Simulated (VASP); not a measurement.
A run of VASP 6.6.1:

File INCAR:

```
ALGO = Fast
EDIFF = 1E-6
ENCUT = 520
GGA = PE
ISIF = 2
ISMEAR = 0
LASPH = True
LCHARG = False
LREAL = False
LWAVE = False
NBANDS = 20
NELM = 100
PREC = Accurate
SIGMA = 0.1
```

File KPOINTS:

```
k-points
0
Gamma
  15 15 8
```

File POSCAR:

```
Ta2C
1.0
    3.1059007354      0.0000000000      0.0000000000
   -1.5529503677      2.6897889385      0.0000000000
    0.0000000000      0.0000000000      4.9464000000
Ta C
2 1
Direct
    0.3333333333      0.6666666667      0.2520100000
    0.6666666667      0.3333333333      0.7479900000
    0.0000000000      0.0000000000      0.0000000000
```

Potentials or basis: VASP PAW PBE potentials, release 64 (Ta_pv, C).

Launch:

```bash
$ cat potpaw_PBE.64/Ta_pv/POTCAR potpaw_PBE.64/C/POTCAR > POTCAR
$ mpirun -np 1 vasp_std > vasp.out
```

Hardware: 1 thread of Intel(R) Xeon(R) 6975P-C (Granite Rapids), with other jobs on the host.

Q: Estimate the wall time of this run.

A: It took 53 s on 1 thread of Intel(R) Xeon(R) 6975P-C (Granite Rapids), on a shared host, peak memory 0.27 GiB. Counts: scf iterations 15, k points 192.
